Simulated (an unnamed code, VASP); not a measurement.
**Two plane-wave programs on Ge3N4**

Contents of INCAR:

```
PREC = Accurate
ENCUT = 520
EDIFF = 1E-8
ISMEAR = -1
SIGMA = 0.02
LREAL = False
LASPH = True
NELM = 60
ALGO = Fast
ISIF = 2
LWAVE = False
LCHARG = False
GGA = PE
LEFG = True
NBANDS = 75
```

File KPOINTS:

```
regular mesh
0
Gamma
  6 6 6
```

POSCAR

```
Ge3N4
1.0
   -3.4326000000      3.4326000000      3.4326000000
    3.4326000000     -3.4326000000      3.4326000000
    3.4326000000      3.4326000000     -3.4326000000
Ge N
6 8
Direct
    0.2500000000      0.1250000000      0.8750000000
    0.8750000000      0.2500000000      0.1250000000
    0.7500000000      0.3750000000      0.6250000000
    0.6250000000      0.7500000000      0.3750000000
    0.1250000000      0.8750000000      0.2500000000
    0.3750000000      0.6250000000      0.7500000000
    0.5552000000      0.5552000000      0.5552000000
    0.4448000000      0.5000000000      0.0000000000
    0.5000000000      0.0000000000      0.9448000000
    0.0000000000      0.4448000000      0.5000000000
    0.9448000000      0.5000000000      0.0000000000
    0.0552000000      0.0552000000      0.0552000000
    0.0000000000      0.9448000000      0.5000000000
    0.5000000000      0.0000000000      0.4448000000
```

Input for the unnamed code:

```yaml
crystal:
  lattice:
    - [-3.4326, 3.4326, 3.4326]
    - [3.4326, -3.4326, 3.4326]
    - [3.4326, 3.4326, -3.4326]
  atoms:
    - { symbol: Ge, position: [0.25, 0.125, 0.875] }
    - { symbol: Ge, position: [0.875, 0.25, 0.125] }
    - { symbol: Ge, position: [0.75, 0.375, 0.625] }
    - { symbol: Ge, position: [0.625, 0.75, 0.375] }
    - { symbol: Ge, position: [0.125, 0.875, 0.25] }
    - { symbol: Ge, position: [0.375, 0.625, 0.75] }
    - { symbol: "N", position: [0.5552, 0.5552, 0.5552] }
    - { symbol: "N", position: [0.4448, 0.5, 0.0] }
    - { symbol: "N", position: [0.5, 0.0, 0.9448] }
    - { symbol: "N", position: [0.0, 0.4448, 0.5] }
    - { symbol: "N", position: [0.9448, 0.5, 0.0] }
    - { symbol: "N", position: [0.0552, 0.0552, 0.0552] }
    - { symbol: "N", position: [0.0, 0.9448, 0.5] }
    - { symbol: "N", position: [0.5, 0.0, 0.4448] }
kpoints:
  mp_grid: { grid: [6, 6, 6] }
scf:
  occupations: { method: fermi_dirac, width: 0.02 }
hamiltonian:
  xc: pbe
  pseudopotentials: { kind: paw }
output:
  forces: true
  stress: true
  populations: true
  efg:
    quadrupole_moments_barn: { Ge: -0.196, "N": 0.02044 }
    contact_densities: true
```

Alike in both runs: task electric field gradients; functional PBE; k mesh 6 × 6 × 6; occupations fermi-dirac, width 0.02 eV; no spin polarisation.

```csv
,VASP,unnamed code
version,VASP 6.6.1,unnamed code
potentials or method,"VASP PAW PBE potentials, release 64 (Ge_d, N)","plane-wave PAW, scalar-relativistic"
plane-wave cutoff (eV),520,420
valence electrons in the cell,124,124
```

|  | VASP | unnamed code | unnamed code less VASP |
| --- | --- | --- | --- |
| gap on the k mesh at the Fermi level (eV) | 1.64 | 1.63 | -0.011 |
| pressure (GPa) | 0.8 | 1.4 | +0.53 |
| rms of the force components (eV/Å) | 0.009 | 0.015 | +0.0051 |
| Vzz of the field gradient on the site that differs most (V/Å²) | 1.7 | 1.1 | -0.67 |

Atom by atom the forces differ by 0.005 eV/Å (rms over components).

A k mesh can miss the band edges. Expect the measured gap to be larger: semilocal functionals such as PBE lack the derivative discontinuity.

Time and hardware:

- unnamed code: 19 s of wall time on 1 thread of an Intel Xeon Platinum 8375C (Ice Lake), started by `dft run input.yaml --threads 1 --pin off --max-ram 2560MiB --backend cpu --events-out ev --progress --plain --runs-dir out`.

Each time is that of a single run on a host shared with other jobs, which can slow it. A run may also have computed things that aren't shown. The unnamed code was a development build. These times show the scale of the cost.
